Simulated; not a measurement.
## How much do the gradients of ZnS with fluorine replacing S depend on the method?

Cell: a supercell of ZnS (space group P6_3mc) built from an entry of the Crystallography Open Database (COD), with the ions relaxed around the defect (PBE).

```
Zn F S
1.0
     5.71800    3.30129    0.00000
    -5.71800    3.30129    0.00000
     0.00000    0.00000   18.68999
Zn F S
18 1 17
Cartesian
  0.0235 0.0149 0.0671
  -1.9012 3.2989 0.0182
  1.9060 3.3070 0.0186
  -0.0269 -0.0136 9.3400
  -1.9269 3.2896 9.3474
  1.8857 3.2909 9.3474
  0.0042 2.1682 3.0906
  3.9061 2.2427 3.0695
  -3.8582 2.2214 3.0892
  -3.8234 4.3963 12.4763
  -0.0136 4.3967 12.4761
  -1.9180 1.0927 12.4773
  -3.8320 4.3924 6.2253
  -0.0404 4.3744 6.2095
  -1.9526 1.0829 6.2055
  -0.0035 2.1923 15.5930
  3.8164 2.2040 15.6183
  -3.8226 2.2035 15.5937
  0.4451 0.2657 2.1508
  -1.9039 3.2663 2.3415
  1.8901 3.3179 2.3423
  -0.0129 -0.0062 11.6892
  -1.9186 3.2936 11.6919
  1.8928 3.2959 11.6918
  -0.0296 2.1579 5.4174
  3.7863 2.1877 5.4323
  -3.8676 2.2004 5.4174
  -3.8087 4.4045 14.8195
  -0.0070 4.3977 14.8182
  -1.9140 1.0978 14.8193
  -3.8354 4.3895 8.5625
  -0.0212 4.3847 8.5513
  -1.9324 1.0925 8.5484
  0.0049 2.1965 17.9368
  3.8372 2.2155 17.9708
  -3.8149 2.2081 17.9379
```

Atoms are numbered from 1 in the order listed; like atoms form one site, named after its first atom.

First run. Computed with an electronic-structure code: DFT, PBE, plane waves and PAW, scalar-relativistic, collinear spin, 420 eV cutoff, Γ-centred 3×3×1 k-points, Fermi–Dirac smearing 0.01 eV. Start moments as typed (μB): 1 on each F, none on the rest.

| site | atom | V_zz (10²¹ V/m²) | η | m (μB) |
| --- | --- | --- | --- | --- |
| Zn1 | 1 | 4.70 | 0.04 | 0.01 |
| Zn2 | 2 | -0.37 | 0.27 | 0.00 |
| Zn7 | 7 | 5.26 | 0.08 | 0.01 |
| Zn8 | 8 | 4.07 | 0.13 | 0.09 |
| Zn9 | 9 | 4.99 | 0.04 | 0.01 |
| Zn13 | 13 | 0.30 | 0.79 | 0.00 |
| F | 19 | -8.11 | 0.06 | 0.02 |
| S20 | 20 | -1.49 | 0.51 | 0.04 |
| S21 | 21 | -1.52 | 0.64 | 0.04 |
| S26 | 26 | -1.36 | 0.92 | 0.02 |
| S29 | 29 | -0.16 | 0.61 | 0.00 |
| S30 | 30 | -0.16 | 0.59 | 0.00 |
| S31 | 31 | 0.29 | 0.18 | 0.00 |
| S33 | 33 | 0.45 | 0.14 | 0.00 |

Second run. The same atoms and settings, except that the functional is r2SCAN and the cutoff is 500 eV.

Question: Given the first result, estimate the second.

Answer: 

```
site  atom   V_zz     η  change of V_zz  m (μB)
 Zn1     1   4.90  0.03           +0.20    0.01
 Zn2     2  -0.43  0.23           -0.06    0.00
 Zn7     7   5.51  0.08           +0.25    0.01
 Zn8     8   3.29  0.17           -0.78    0.10
 Zn9     9   5.24  0.04           +0.25    0.01
Zn13    13   0.34  0.80           +0.04    0.00
   F    19  -8.13  0.06           -0.02    0.03
 S20    20  -1.41  0.59           +0.08    0.04
 S21    21  -1.45  0.67           +0.07    0.04
 S26    26  -1.29  0.77           +0.07    0.03
 S29    29  -0.15  0.46           +0.01    0.00
 S30    30  -0.15  0.44           +0.01    0.00
 S31    31   0.22  0.22           -0.07    0.00
 S33    33   0.40  0.14           -0.05    0.00
```

The largest change of V_zz is on Zn8, from 4.07 to 3.29. In per cent, |V_zz| changes by -19 to +5 on Zn, 0 on F (all sites that start above 2). The table leaves out 22 of the 36 sites, with |V_zz| up to 1.70; their tensors move by 0.06 at most along any direction. The statements above cover all sites.

The defect repeats with the cell of 36 atoms, so it feels its images: sites between two images don't show the values beside a lone defect, and zeros or small values of η there can come from the images' arrangement. S and Zn carry a gradient in the pure host already, so the values there aren't the defect's effect alone. The defect cell has no gap above 0.1 eV on its mesh, so the values can hang on the smearing and the k-mesh. The run lost most of its start moments on F; a state with other moments may lie lower.
For the first run: The centre was started off its lattice site, so that it could distort.
For the second run: The program didn't check the stability of this electronic state in full, so a lower one may lie near. With these PAW files V_zz is typically within 2 to 3 % of all-electron values, but misses above 10 % occur on Zn.

Cost: of two timed runs behind this (inputs of 36 atoms), the shorter took 4.2 min of wall time and the longer 14 min, on 4 threads of Arm Neoverse V2. Launch command: `dft run input.yaml --threads 4 --pin off --max-ram 10240MiB --backend cpu --events-out ev --progress --plain --runs-dir out`. The machines were shared, so the times are rough. The program was a development build.
